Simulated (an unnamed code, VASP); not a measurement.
This is a calculation of Mg2Ge for the unnamed code.

Contents of input.yaml:

```yaml
crystal:
  lattice:
    - [0.0, 4.027032, 4.027032]
    - [4.027032, 0.0, 4.027032]
    - [4.027032, 4.027032, 0.0]
  atoms:
    - { symbol: Ge, position: [0.75, 0.75, 0.75] }
    - { symbol: Ge, position: [0.5, 0.5, 0.5] }
    - { symbol: Mg, position: [0.125, 0.125, 0.625] }
    - { symbol: Mg, position: [0.125, 0.625, 0.125] }
    - { symbol: Mg, position: [0.625, 0.125, 0.125] }
    - { symbol: Mg, position: [0.125, 0.125, 0.125] }
hamiltonian:
  xc: pbe
  pseudopotentials: { kind: paw }
kpoints:
  mp_grid: { grid: [6, 6, 6] }
scf:
  occupations: { method: fermi_dirac, width: 0.05 }
output:
  forces: true
  stress: true
  eigenvalues: true
```

Potentials or basis: unnamed-code PAW.

The run is started by

```console
$ dft run input.yaml --threads 2 --pin off --max-ram 5120MiB --backend cpu --events-out ev --progress --plain --runs-dir out
```

Q: Set up the same calculation for VASP 6.6.1. Potentials there: VASP PAW PBE potentials, release 64 (Ge_d, Mg).

A: As run (the cutoff follows the program's own potentials):

Contents of INCAR:

```
SYSTEM = Mg2Ge
PREC = Accurate
ENCUT = 520
EDIFF = 1E-7
ISMEAR = -1
SIGMA = 0.05
LREAL = .False.
LASPH = .True.
NELM = 100
ALGO = Normal
ISIF = 2
LWAVE = .False.
LCHARG = .False.
GGA = PE
NBANDS = 27
```

The input KPOINTS:

```
regular mesh
0
Gamma
  6 6 6
  0 0 0
```

The input POSCAR:

```
Mg2Ge
1.0
    0.0000000000      4.0270320000      4.0270320000
    4.0270320000      0.0000000000      4.0270320000
    4.0270320000      4.0270320000      0.0000000000
Ge Mg
2 4
Direct
    0.7500000000      0.7500000000      0.7500000000
    0.5000000000      0.5000000000      0.5000000000
    0.1250000000      0.1250000000      0.6250000000
    0.1250000000      0.6250000000      0.1250000000
    0.6250000000      0.1250000000      0.1250000000
    0.1250000000      0.1250000000      0.1250000000
```

Potentials or basis: VASP PAW PBE potentials, release 64 (Ge_d, Mg).

The run is started by

```sh
$ cat potpaw_PBE.64/Ge_d/POTCAR potpaw_PBE.64/Mg/POTCAR > POTCAR
$ mpirun -np 1 vasp_std > vasp.out
```

Both were run:

|  | VASP | unnamed code | unnamed code less VASP |
| --- | --- | --- | --- |
| gap on the k mesh at the Fermi level (eV) | none | none | - |
| pressure (GPa) | -0.1 | 0.0 | +0.06 |

A gap of «none» marks a metal or a gap that the smearing closes. The two sets of potentials don't hold the same shells in valence.

Time and hardware:

|  | unnamed code | VASP |
| --- | --- | --- |
| wall time | 4.5 s | not given |
| run on | 2 threads | 1 core |
| processor | Intel Xeon at 2.5 GHz (Skylake/Cascade Lake) | Intel Xeon Platinum 8259CL (Skylake/Cascade Lake) |
| launch command | `dft run input.yaml --threads 2 --pin off --max-ram 5120MiB --backend cpu --events-out ev --progress --plain --runs-dir out` | `mpirun -np 1 vasp_std > vasp.out` |

Each time is that of a single run on a shared host, so it is rough. A time includes anything else that the run computed. The unnamed code was a development build. These times show the scale of the cost.
